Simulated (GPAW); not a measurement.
Runs of GPAW 26.7.0 on CdS (Greenockite). The structure is hexagonal, space group P6_3mc (No. 186). The conventional cell has a = 4.150 Å, b = 4.150 Å, c = 6.737 Å, α = 90.00°, β = 90.00°, γ = 120.00°. Around Cd (site symmetry 3m) lie 4 S at 2.53 to 2.54 Å. S (site symmetry 3m) has 4 Cd at 2.53 to 2.54 Å as nearest neighbours. 

| task | level | potentials or basis | spin | cell | k mesh | cutoff (eV) | smearing | maxiter | band path | band points | spin axis theta (degrees) | spin axis phi (degrees) | mesh quality | gap on the mesh (eV) | pressure (GPa) | largest force (eV/Å) |
| --- | --- | --- | --- | --- | --- | --- | --- | --- | --- | --- | --- | --- | --- | --- | --- | --- |
| single point | PBEsol | PAW data sets generated in the run's folder for this functional, pw | off | as given | 7 × 7 × 4 | 600 | fermi-dirac 0.05 eV | 150 | - | - | - | - | not flagged | 1.04 | -1.2 | 0.07 |
| band structure | PBEsol | PAW data sets generated in the run's folder for this functional, pw | SOC, no magnetisation | as given | 7 × 7 × 4 | 600 | fermi-dirac 0.05 eV | 150 | GMKGALHA,LM,KH | 60 | 90 | 0 | not flagged | 1.02 | -1.2 | 0.07 |
| band structure | PBEsol | PAW data sets generated in the run's folder for this functional, pw | off | as given | 7 × 7 × 4 | 600 | fermi-dirac 0.05 eV | 150 | GMKGALHA,LM,KH | 60 | - | - | not flagged | 1.04 | -1.2 | 0.07 |
| single point | LDA | the program's PAW data sets (release 1.2.1) made for this functional, pw | off | as given | 6 × 6 × 3 | 450 | fermi-dirac 0.05 eV | 120 | - | - | - | - | not flagged | (a) | -4.2 | 0.06 |
| single point | PBEsol | PAW data sets generated in the run's folder for this functional, pw | off | atoms moved at random, drawn with an rms of 0.05 Å | 7 × 7 × 4 | 600 | fermi-dirac 0.05 eV | 150 | - | - | - | - | not flagged | 1.03 | -1.1 | 0.39 |
| relaxation of cell and atoms | TPSS+D4 | GPAW PAW data sets (gpaw-data 1.2.1), pw | off | relaxed | 5 × 5 × 3 | 600 | fermi-dirac 0.05 eV | 150 | - | - | - | - | not flagged | (b) | -0.1 | - |

**Question.** Estimate the missing entries.

**Answer.** (a) 0.89; (b) 1.42.

Caveats: spin-orbit coupling was added after a scalar SCF, so levels and gaps hold it while energy, forces, pressure and moments don't (some runs); this program's spin-orbit splittings come out too wide for heavy elements (some runs); the cutoff is short for stress and forces, so pressures can be off by a GPa or more (some runs); the real-space grid changes only in steps as the cell moves (some runs); the PAW data sets were made with another functional, which shifts forces and pressure a little (some runs).

A k mesh can miss the band edges, and rows without SOC leave out spin-orbit coupling on Cd.

Runs at the PBE level aren't shown here.

Wall times with 4 atoms in the input: LDA single point, 46 s; PBEsol single point (2 runs), 55 s to 2.9 min each; PBEsol band structure (2 runs), 2.6 min each; TPSS+D4 cell relaxation, 6 min. They ran on one thread of various AMD EPYC, Arm Neoverse and Intel Xeon processors. This isn't a like-for-like benchmark. The hosts were shared with other jobs.
